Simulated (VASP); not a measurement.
# BaO: relaxed cell and band gap, by functional

BaO, Fm-3m (no. 225), 2 atoms in the cell.

| Functional | Volume (Å³/atom) | Change from the starting volume (fraction) | Gap, path and mesh (eV) |
|---|---|---|---|
| MS0 | 21.70 | 0.044 | 2.43 |
| MS1 | 21.87 | 0.052 | 2.42 |
| MS2 | 21.52 | 0.035 | 2.14 |
| SCAN | 21.57 | 0.037 | 2.34 |
| rSCAN | 21.65 | 0.041 | 2.36 |

Limits: Spin-orbit coupling is left out, and with elements this heavy it changes the gap.

## Input of the first row

INCAR.step1:
```
SYSTEM = BaO
PREC     = Accurate       ! precision mode
ENCUT    = 600            ! plane-wave cutoff, eV
EDIFF    = 1E-5           ! SCF threshold, eV
ISMEAR   = 0              ! smearing method
SIGMA    = 0.02           ! smearing width, eV
LREAL    = .False.        ! projectors in reciprocal space
LASPH    = .True.         ! aspherical terms in the spheres
GGA_COMPAT= .False.      
ALGO     = Normal         ! electronic algorithm
NELM     = 150            ! most SCF steps
ISIF     = 2              ! what is computed and relaxed
LWAVE    = .True.         ! write WAVECAR
LCHARG   = .False.        ! write CHGCAR
GGA      = PE             ! functional
KPAR     = 2             
```

INCAR.step2, as INCAR.step1 but for:
```
- EDIFF = 1E-5
- ISIF = 2
- LWAVE = .True.
- GGA = PE
+ EDIFF = 1E-7
+ ISIF = 3
+ LWAVE = .False.
+ METAGGA = MS0
+ LMIXTAU = .True.
+ IBRION = 2
+ EDIFFG = -0.005
+ NSW = 60
+ ISTART = 1
```

INCAR.step3, as INCAR.step2 but for:
```
- NSW = 60
- ISTART = 1
+ NSW = 40
```

INCAR.step4, as INCAR.step3 but for:
```
- ISIF = 3
- IBRION = 2
- EDIFFG = -0.005
- NSW = 40
+ ISIF = 2
+ NBANDS = 15
```

KPOINTS:
```
k-points
0
Gamma
  6 6 6
```

KPOINTS_OPT:
```
path GXWKGLUWLK,UX
8
line-mode
reciprocal
 0.0000000000  0.0000000000  0.0000000000  G
 0.5000000000  0.0000000000  0.5000000000  X

 0.5000000000  0.0000000000  0.5000000000  X
 0.5000000000  0.2500000000  0.7500000000  W

 0.5000000000  0.2500000000  0.7500000000  W
 0.3750000000  0.3750000000  0.7500000000  K

 0.3750000000  0.3750000000  0.7500000000  K
 0.0000000000  0.0000000000  0.0000000000  G

 0.0000000000  0.0000000000  0.0000000000  G
 0.5000000000  0.5000000000  0.5000000000  L

 0.5000000000  0.5000000000  0.5000000000  L
 0.6250000000  0.2500000000  0.6250000000  U

 0.6250000000  0.2500000000  0.6250000000  U
 0.5000000000  0.2500000000  0.7500000000  W

 0.5000000000  0.2500000000  0.7500000000  W
 0.5000000000  0.5000000000  0.5000000000  L

 0.5000000000  0.5000000000  0.5000000000  L
 0.3750000000  0.3750000000  0.7500000000  K

 0.6250000000  0.2500000000  0.6250000000  U
 0.5000000000  0.0000000000  0.5000000000  X
```

POSCAR.step1:
```
BaO
1.0
    0.0000000000      2.7500000000      2.7500000000
    2.7500000000      0.0000000000      2.7500000000
    2.7500000000      2.7500000000      0.0000000000
Ba O
1 1
Direct
    0.0000000000      0.0000000000      0.0000000000
    0.5000000000      0.5000000000      0.5000000000
```

Commands (each step's output is kept before the next begins):
```
cat potpaw_PBE.64/Ba_sv/POTCAR potpaw_PBE.64/O/POTCAR > POTCAR
cp INCAR.step1 INCAR
cp POSCAR.step1 POSCAR
mpirun -np 2 vasp_std > vasp.out
cp INCAR.step2 INCAR
mpirun -np 2 vasp_std > vasp.out
cp CONTCAR POSCAR
rm WAVECAR CHG
cp INCAR.step3 INCAR
mpirun -np 2 vasp_std > vasp.out
cp CONTCAR POSCAR
rm WAVECAR CHG
cp INCAR.step4 INCAR
mpirun -np 2 vasp_std > vasp.out
```

Changes of the last row against the first:
```
(steps 2 and 3 and 4)
- METAGGA = MS0
+ METAGGA = RSCAN
```

VASP 6.6.1 took 177 s on 2 cores (Intel Xeon Platinum 8259CL @ 2.50GHz (Skylake/Cascade Lake)), a shared host.
